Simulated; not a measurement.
Runs of the program on Zn2SeS. Symmetry: P-4m2, No. 115, tetragonal system. The conventional cell has a = 3.909 Å, b = 3.909 Å, c = 5.522 Å, α = 90.00°, β = 90.00°, γ = 90.00°. Se (site symmetry -4m2) is surrounded by 4 Zn at 2.44 Å. Zn (site symmetry 2mm) has 2 S at 2.35 Å and 2 Se at 2.44 Å as nearest neighbours. S (site symmetry -4m2) is surrounded by 4 Zn at 2.35 Å. The cell comes from a database or a generator and needn't be the stable form of this composition.

| task | level | cutoff (eV) | points for each segment of the path | gap on the mesh (eV) | pressure (GPa) | V0 of scaled cells (Å³/atom) | B0 (GPa) | largest force (eV/Å) |
| --- | --- | --- | --- | --- | --- | --- | --- | --- |
| equation of state | LDA | 420 | - | - | - | 20.03 | 79 | - |
| band structure | r2SCAN | 500 | 14 | (b) | 0.0 | - | - | 0.01 |
| band structure | PBEsol | 420 | 14 | 1.49 | -1.2 | - | - | 0.01 |
| band structure | LDA | 420 | 14 | 1.37 | -3.6 | - | - | 0.01 |
| equation of state | r2SCAN | 500 | - | - | - | 21.10 | (a) | - |

Alike in all rows: potentials or basis built-in PAW; no spin polarisation; cell as given; k mesh 7 × 7 × 5; smearing fermi-dirac 0.05 eV.

Fill in the values left out.

(a) 72; (b) 2.17.

Caveats: the PAW data sets come from PBE, with cores solved anew for the run's functional, which leaves a small shift of forces and pressure; the cell was scaled at fixed shape and fractional positions, which overstates the stiffness of a crystal with free parameters, most of all of layers and chains (some runs).

A k mesh can miss the band edges, and the runs leave out spin-orbit coupling on Se.

Not every run made on this cell is shown here.

Wall times with 4 atoms in the input: PBEsol band structure, 22 s on one thread; LDA band structure, 24 s on 2 threads; r2SCAN band structure, 33 s on 2 threads; LDA equation of state, 36 s on 2 threads; r2SCAN equation of state, 75 s on 2 threads. They ran on Arm Neoverse V1 or Intel Xeon at 2.3 GHz. This isn't a like-for-like benchmark. The hosts were shared, so the times are rough. The program was a development build.
